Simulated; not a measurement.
Input and command of a calculation (plane waves; scalar-relativistic PAW potentials unless the input names others):

```yaml
crystal:
  lattice:
    - [0.0, 5.54697669, 5.46250496]
    - [5.54697669, 0.0, 5.46250496]
    - [5.54697669, 5.54697669, 0.0]
  atoms:
    - { symbol: In, position: [0.0, 0.0, 0.0] }
    - { symbol: P, position: [0.75, 0.75, 0.75] }
basis:
  ecutwfc: 420
kpoints:
  mp_grid: { grid: [10, 10, 10] }
hamiltonian:
  xc: pbe
scf:
  occupations: { method: gaussian, width: 0.05 }
  max_iter: 50
output:
  forces: true
  eigenvalues: true
  stress: true
```

```bash
dft run input.yaml --threads 2 --pin off --max-ram 5120MiB --backend cpu --events-out ev --progress --plain --runs-dir out
```

Abridged log:
```
Pseudopotentials: kind: paw
Pseudopotential: In, paw, valence charge 13, recommended cutoff 420 eV (normal)
Pseudopotential: P, paw, valence charge 5, recommended cutoff 420 eV (normal)
Functional definition: PBE
Crystal: 2 atoms, lattice volume = 336.151 Å³
Basis set: ecut = 420 eV, 6519 PW (Γ), exchange–correlation on 108×108×108 points (8 copies of the dense FFT grid, shifted against one another)
Bands: 13, of which v1, the nominal top of the filled ones, is band 9 counted from 1 (8 counted from 0)
Symmetry: 8 space group operations
Space group: I-4m2 (ITA 119), of the structure as read, at distance tolerance 7.0e-5 Å
k-points: 102 of 1000 (time reversal used)
Initial density: superposition of atomic densities (neutral atoms: chi_scale 0, normalization atom), corrected by the library's trained network
Initial wavefunctions: pseudopotential atomic-orbital guess
Functional: x = pbe(κ = 0.804, μ = 0.21951497), c = pbe(β = 0.06672455)
SCF iter   1: F=—  HF=-6348.069689 eV  |F-HF|=—  |Δ(HF+E_count)|=         —  Δρ=6.64e-3  dr2=8.98e-1  ethr=1.77e-3  ⟨swp⟩=7.1  Hψ=8091  notcnv=0
SCF iter   2: F=—  HF=-6347.856359 eV  |F-HF|=—  |Δ(HF+E_count)|=   2.13e-1  Δρ=4.88e-3  dr2=3.81e-1  ethr=1.77e-3  ⟨swp⟩=3.6  Hψ=3152  notcnv=0
SCF iter   3: F=—  HF=-6347.891057 eV  |F-HF|=—  |Δ(HF+E_count)|=   3.47e-2  Δρ=1.18e-2  dr2=5.96e-1  ethr=1.77e-3  ⟨swp⟩=2.2  Hψ=1704  notcnv=0
SCF iter   4: F=—  HF=-6347.840371 eV  |F-HF|=—  |Δ(HF+E_count)|=   5.07e-2  Δρ=2.93e-3  dr2=8.00e-2  ethr=1.77e-3  ⟨swp⟩=1.0  Hψ=1918  notcnv=0
SCF iter   5: F=—  HF=-6347.847975 eV  |F-HF|=—  |Δ(HF+E_count)|=   7.60e-3  Δρ=6.99e-4  dr2=4.27e-3  ethr=4.44e-4  ⟨swp⟩=2.0  Hψ=1856  notcnv=0
SCF iter   6: F=—  HF=-6347.855258 eV  |F-HF|=—  |Δ(HF+E_count)|=   7.28e-3  Δρ=5.43e-4  dr2=4.76e-3  ethr=2.37e-5  ⟨swp⟩=2.0  Hψ=2071  notcnv=0
SCF iter   7: F=—  HF=-6347.855781 eV  |F-HF|=—  |Δ(HF+E_count)|=   5.22e-4  Δρ=5.61e-4  dr2=6.62e-3  ethr=2.37e-5  ⟨swp⟩=2.0  Hψ=1828  notcnv=0
SCF iter   8: F=—  HF=-6347.855055 eV  |F-HF|=—  |Δ(HF+E_count)|=   7.26e-4  Δρ=9.62e-5  dr2=1.72e-4  ethr=2.37e-5  ⟨swp⟩=1.0  Hψ=1894  notcnv=0
SCF iter   9: F=—  HF=-6347.855106 eV  |F-HF|=—  |Δ(HF+E_count)|=   5.19e-5  Δρ=3.14e-5  dr2=1.91e-5  ethr=9.54e-7  ⟨swp⟩=2.0  Hψ=1559  notcnv=0
SCF iter  10: F=—  HF=-6347.855105 eV  |F-HF|=—  |Δ(HF+E_count)|=   1.05e-6  Δρ=1.06e-5  dr2=2.08e-6  ethr=1.06e-7  ⟨swp⟩=2.0  Hψ=1660  notcnv=0
SCF iter  11: F=-6347.855105 eV  HF=-6347.855105 eV  |F-HF|=3.34e-9  |Δ(HF+E_count)|=   1.03e-7  Δρ=9.02e-7  dr2=7.56e-9  ethr=5.56e-10  ⟨swp⟩=6.0  Hψ=6788  notcnv=0
SCF 1 converged in 11 iterations: F = -6347.855105 eV  dr2 = 7.56e-9
SCF converged after 11 iterations
Free energy (F): -6347.855105 eV
Harris-Foulkes:  -6347.855105 eV  (|F-HF|=3.34e-9)
Internal energy: -6347.827458 eV  (E = F + TS)
E sigma→0 (E₀):  -6347.841281 eV
Entropy (-TS):   -0.027648 eV (-13.824 meV/atom)
Fermi energy:    -2.410477 eV
--- Forces (eV/Å), atoms counted from 1 ---
  atom   1  In     0.00000000     0.00000000     0.00000000
  atom   2  P      0.00000000     0.00000000     0.00000000
--- Stress (GPa, compression-positive) ---
       -0.913166       0.000000       0.000000
        0.000000      -0.913166       0.000000
        0.000000       0.000000      -0.886395
  P = ⅓ Tr σ = -0.9042 GPa (-9.042 kbar)
```

Problem. The run was meant for a cell not far from equilibrium. What should be changed?

Solution. The fault is a lattice typed in bohr (lattice vectors times 1.890). Setting it back cures it. The run converged all the same, with an energy at zero smearing 3.1 eV/atom above the reference's, pressure -0.90 GPa, largest force 0.000 eV/Å, no gap on the mesh, so convergence alone doesn't show that an input is right. A reference run of the cell with lattice vectors 0.0000 2.9353 2.8906; 2.9353 0.0000 2.8906; 2.9353 2.9353 0.0000 Å and the atoms in their places converged with pressure 4.13 GPa, largest force 0.000 eV/Å, gap on the mesh 0.72 eV.

The run took 21 s on 2 threads of Intel(R) Xeon(R) Processor @ 2.70GHz, with other jobs on the host, peak memory 0.82 GiB.